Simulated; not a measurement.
Runs of the program on AgPt. It takes space group P-6m2 (No. 187, hexagonal). Conventional cell: a = 2.783 Å, b = 2.783 Å, c = 4.795 Å, α = 90.00°, β = 90.00°, γ = 120.00°. Pt (site symmetry -6m2) has 6 Pt at 2.78 Å and 6 Ag at 2.89 Å as nearest neighbours. Ag (site symmetry -6m2) has 6 Ag at 2.78 Å and 6 Pt at 2.89 Å as nearest neighbours. The cell comes from a database or a generator and needn't be the stable form of this composition.

```tsv
task	level	spin	cell	k mesh	points for each segment of the path	gap on the mesh (eV)	pressure (GPa)	relaxed volume (Å³/atom)
band structure	HSE06	off	as given	6 × 6 × 3	4	none	-0.3	-
relaxation of cell and atoms	B3LYP	off	relaxed	6 × 6 × 3	-	none	0.0	(a)
single point	PBE0	SOC, no magnetisation	as given	5 × 5 × 3	-	none	-0.1	-
relaxation of cell and atoms	PBE0	off	relaxed	6 × 6 × 3	-	none	0.0	16.04
single point	PBEsol0	off	as given	6 × 6 × 3	-	none	-6.3	-
relaxation of cell and atoms	PBEsol0	off	relaxed	6 × 6 × 3	-	none	0.0	15.50
single point	B3LYP	off	as given	6 × 6 × 3	-	none	9.7	-
relaxation of cell and atoms	HSE06	off	relaxed	6 × 6 × 3	-	none	0.0	(b)
single point	PBE0	off	as given	6 × 6 × 3	-	none	-0.1	-
single point	HSE06	SOC, no magnetisation	as given	5 × 5 × 3	-	none	-0.1	-
```

Alike in all rows: potentials or basis built-in PAW; cutoff (eV) 420; smearing fermi-dirac 0.05 eV; the mesh is coarse, so values aren't converged.

Q: Estimate the missing entries.

A: (a) 17.04; (b) 16.05.

Caveats: all runs use coarse meshes; the PAW data sets come from PBE, with cores solved anew for the run's functional, which leaves a small shift of forces and pressure; the thresholds are loose for stress (some runs); the plane-wave basis is chosen anew once the cell has moved, so the energies of steps on either side of that aren't comparable (some runs); spin-orbit coupling is left out, which moves the levels of the heavy elements (some runs).

A k mesh can miss the band edges, and rows without SOC leave out spin-orbit coupling on Ag, Pt.

A gap of «none» marks a metal or a gap under the smearing width.

Cost: 10 timed runs behind this (inputs of 2 atoms) needed 7.8 to 94 s of wall time each (median 40 s), on 2 threads of AMD EPYC 7R13 (Zen 3) or Arm Neoverse V1, plus one NVIDIA H100 GPU for 5 of the runs. Among them: PBEsol0 single point, 7.8 s on one NVIDIA H100 GPU, with 2 threads; PBEsol0 cell relaxation, 32 s on one NVIDIA H100 GPU, with 2 threads; HSE06 single point with spin-orbit coupling, 61 s on 2 threads; HSE06 band structure, 94 s on 2 threads. The times give a sense of scale, and aren't a controlled comparison. The hosts were shared with other jobs. The program was a development build.
